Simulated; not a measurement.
Input for the program (plane-wave DFT, PAW):

```yaml
crystal:
  lattice:
    - [4.3245063556, 0.0, 0.0]
    - [-2.1622531778, 3.7451323628, 0.0]
    - [0.0, 0.0, 6.472344786]
  atoms:
    - { symbol: In, position: [0.6666666667, 0.3333333333, 0.4653211684] }
    - { symbol: In, position: [0.3333333333, 0.6666666667, -0.0346788316] }
    - { symbol: As, position: [0.6666666667, 0.3333333333, 0.9101788316] }
    - { symbol: As, position: [0.3333333333, 0.6666666667, 0.4101788316] }
basis:
  ecutwfc: 420
kpoints:
  mp_grid: { grid: [12, 12, 6] }
hamiltonian:
  xc: lda
scf:
  occupations: { method: gaussian, width: 0.1 }
output:
  forces: true
  stress: true
  eigenvalues: true
```

It can be run as
```bash
dft run input.yaml --threads 1 --pin off --backend cpu --events-out ev --progress --plain --runs-dir out  # memory cap (--max-ram) not shown
```

The calculation used an electronic-structure code, DFT LDA, scalar-relativistic, plane waves, PAW.

Abridged output (final results; tables in files aren't shown):

```
SCF 1 converged in 7 iterations: F = -20461.738367 eV  dr2 = 1.08e-8
SCF converged after 7 iterations
Free energy (F): -20461.738367 eV
Harris-Foulkes:  -20461.738367 eV  (|F-HF|=4.63e-9)
Internal energy: -20461.736488 eV  (E = F + TS)
E sigma→0 (E₀):  -20461.737427 eV
Entropy (-TS):   -0.001878 eV (-0.470 meV/atom)
Fermi energy:    8.461037 eV
--- Per-component energies (eV) ---
  E_band       = -609.606918
  E_kinetic    = 699.094296
  E_local      = -6428.860327  (includes V_loc(G=0)·N_el)
  E_nonlocal   = -589.858569
  E_hartree    = 3113.745256
  E_xc         = -586.232442
  E_vxc        = -363.009324  (∫ρ·V_xc dr)
  E_paw        = -11539.291624  (= ΣΔE_a)
  E_vpaw       = -154.469007  (= ΣTr[D̂ρ^β])
  E_aug_tail   = 0.000068  (compensation charges beyond the density's cutoff)
  E_ewald      = -5135.052679
  E_core_change = 4.719533  (= ΣΔE_core)
  E_smearing   = -0.001878  (= −TS)
--- Forces (eV/Å), atoms counted from 1 ---
  atom   1  In     0.00000000     0.00000000     1.14446109
  atom   2  In     0.00000000     0.00000000     1.14446109
  atom   3  As     0.00000000     0.00000000    -1.14446176
  atom   4  As     0.00000000     0.00000000    -1.14446176
--- Stress (GPa, compression-positive) ---
        4.808585       0.000000       0.000000
        0.000000       4.808585       0.000000
        0.000000       0.000000      -1.238955
  P = ⅓ Tr σ = 2.7927 GPa (27.927 kbar)
--- Band table (eV; the first three rows and the last of 76) ---
  k-point 0: bands = ["-26.9377", "-26.9377", "-26.9377", "-26.9377", "-26.8753", "-26.8753", "-26.8744", "-26.8744", "-26.8661", "-26.8660", "-6.4641", "-6.3197", "-6.3197", "-6.3138", "-6.3138", "-6.2718", "-6.1463", "-6.1463", "-6.0989", "-6.0989", "-3.9191", "-2.1858", "3.3502", "6.7638", "6.7638", "7.3194", "7.8950", "7.8950", "8.1462", "8.8910", "11.7339", "11.7339", "13.2284", "13.3426"]
  k-point 1: bands = ["-26.9377", "-26.9377", "-26.9377", "-26.9377", "-26.8752", "-26.8752", "-26.8744", "-26.8744", "-26.8661", "-26.8660", "-6.4516", "-6.3200", "-6.3200", "-6.3148", "-6.3148", "-6.2851", "-6.1425", "-6.1425", "-6.1016", "-6.1016", "-3.8349", "-2.3575", "3.6519", "6.8295", "6.8295", "7.4229", "7.4523", "7.8073", "7.8073", "9.4435", "11.7832", "11.7832", "12.6179", "13.1430"]
  k-point 2: bands = ["-26.9377", "-26.9377", "-26.9377", "-26.9377", "-26.8751", "-26.8751", "-26.8746", "-26.8746", "-26.8661", "-26.8660", "-6.4171", "-6.3210", "-6.3202", "-6.3202", "-6.3171", "-6.3171", "-6.1326", "-6.1326", "-6.1092", "-6.1092", "-3.5901", "-2.7612", "4.4204", "6.4249", "7.0152", "7.0152", "7.5776", "7.5776", "7.8661", "9.3831", "11.9556", "11.9556", "12.5302", "12.7101"]
  k-point 75: bands = ["-26.9384", "-26.9384", "-26.9381", "-26.9381", "-26.8749", "-26.8749", "-26.8749", "-26.8749", "-26.8655", "-26.8655", "-6.4617", "-6.4617", "-6.2401", "-6.2401", "-6.2098", "-6.2098", "-6.1363", "-6.1363", "-6.1311", "-6.1311", "-1.8948", "-1.8948", "1.9438", "1.9438", "4.5301", "4.5301", "7.7738", "7.7738", "10.6080", "10.6080", "13.0410", "13.0410", "13.6218", "13.6218"]
```

The calculation finished and met its thresholds.

Run time: the LDA single point behind this (4 atoms in its input) took 16 s of wall time on one thread (processor not recorded). The program was a development build.
